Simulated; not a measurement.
(001) slab cut from the bulk of Si₂W, I4/mmm (No. 139); the slab's formula is Si4W3:

```xyz
7
Lattice="3.2290 0.0000 0.0000 0.0000 3.2290 0.0000 0.0000 0.0000 22.8668" Properties=species:S:1:pos:R:3 pbc="T T T"
W     1.6145    1.6145    7.5000
Si    0.0000    0.0000    8.8014
Si    1.6145    1.6145   10.1320
W     0.0000    0.0000   11.4334
Si    1.6145    1.6145   12.7348
Si    0.0000    0.0000   14.0655
W     1.6145    1.6145   15.3668
```

Method: DFT PBE, scalar-relativistic, plane waves, PAW. Plane waves to 420 eV, a k mesh through Γ of 11×11×1 on the computed 7-atom cell and Gaussian smearing (0.10 eV); no spin polarisation. The cell repeats along c with a dipole correction in the vacuum.

Question: What forces act on the atoms?

Answer:
| atom | Fx (eV/Å) | Fy (eV/Å) | Fz (eV/Å) |
| --- | --- | --- | --- |
| W1 | 0.000 | 0.000 | 1.735 |
| Si2 | 0.000 | 0.000 | -1.282 |
| Si3 | 0.000 | 0.000 | -0.802 |
| W4 | 0.000 | 0.000 | 0.000 |
| Si5 | 0.000 | 0.000 | 0.802 |
| Si6 | 0.000 | 0.000 | 1.282 |
| W7 | 0.000 | 0.000 | -1.735 |

Spin–orbit coupling is left out, which can shift energies with elements as heavy as these.

Cost: 1 run of about 0.35 core-minutes, on Intel Xeon Platinum 8375C (Ice Lake) (shared hosts).